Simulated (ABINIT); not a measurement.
Crystal: HfPd.

```
CELL_PARAMETERS angstrom
3.30558 0.00000 0.00000
0.00000 3.30558 0.00000
0.00000 0.00000 3.30558
ATOMIC_POSITIONS crystal
Hf 0.00000 0.00000 0.00000
Pd 0.50000 0.50000 0.50000
```

The cell comes from a database or a generator and needn't be the stable form of this composition.

Program: ABINIT 10.8.3 (patched build). Alike in all runs: no spin polarisation; cell as given; smearing fermi-dirac 0.05 eV. Hardware: 1 thread of Arm Neoverse V1 (shared host).

Question: Order these runs on this cell by their wall time, lowest first.
A. task single point; level PBE; potentials or basis JTH PAW PBE v2.0; k mesh 3 × 3 × 3; cutoff (eV) 626; fine-grid cutoff 1224.51 eV; mesh quality coarse
B. task band structure; level PBE; potentials or basis PseudoDojo NC SR PBE v0.5 standard; k mesh 8 × 8 × 8; cutoff (eV) 1116; mesh quality not flagged
C. task single point; level r2SCAN; potentials or basis JTH PAW PBE v2.0; k mesh 3 × 3 × 3; cutoff (eV) 762; fine-grid cutoff 1360.57 eV; mesh quality coarse

Answer: A (14 s), C (47 s), B (140 s).

Caveats: some runs use coarse meshes.
